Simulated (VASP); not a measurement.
HfS2, 3 atoms in the cell. The structure is trigonal, space group P-3m1 (No. 164). Conventional cell: a = 3.640 Å, b = 3.640 Å, c = 6.056 Å, α = 90.00°, β = 90.00°, γ = 120.00°. Hf (site symmetry -3m) has 6 S at 2.54 Å as nearest neighbours. Around S (site symmetry 3m) lie 3 Hf at 2.54 Å. The cell is a database's computed one.

- Program: VASP 6.6.1
- Task: single point
- Functional: PBE
- Potentials or basis: VASP PAW PBE potentials, release 64 (Hf_pv, S)
- Cutoff: 520 eV
- k mesh: 8 × 8 × 5
- Occupations: gaussian, width 0.029 eV
- Spin: no spin polarisation
- Further INCAR settings: ALGO = Fast; EDIFF = 1e-06

Potentials or basis: VASP PAW PBE potentials, release 64 (Hf_pv, S).

Launch:

```bash
$ cat potpaw_PBE.64/Hf_pv/POTCAR potpaw_PBE.64/S/POTCAR > POTCAR
$ mpirun -np 1 vasp_std > vasp.out
```

Hardware: 1 thread of Intel(R) Xeon(R) Platinum 8488C (Sapphire Rapids) (shared host).

Problem. Estimate the wall time of this run.

Solution. Wall time 31 s on 1 thread of Intel(R) Xeon(R) Platinum 8488C (Sapphire Rapids), on a shared host, peak memory 0.19 GiB. Counts: scf iterations 16, k points 40.
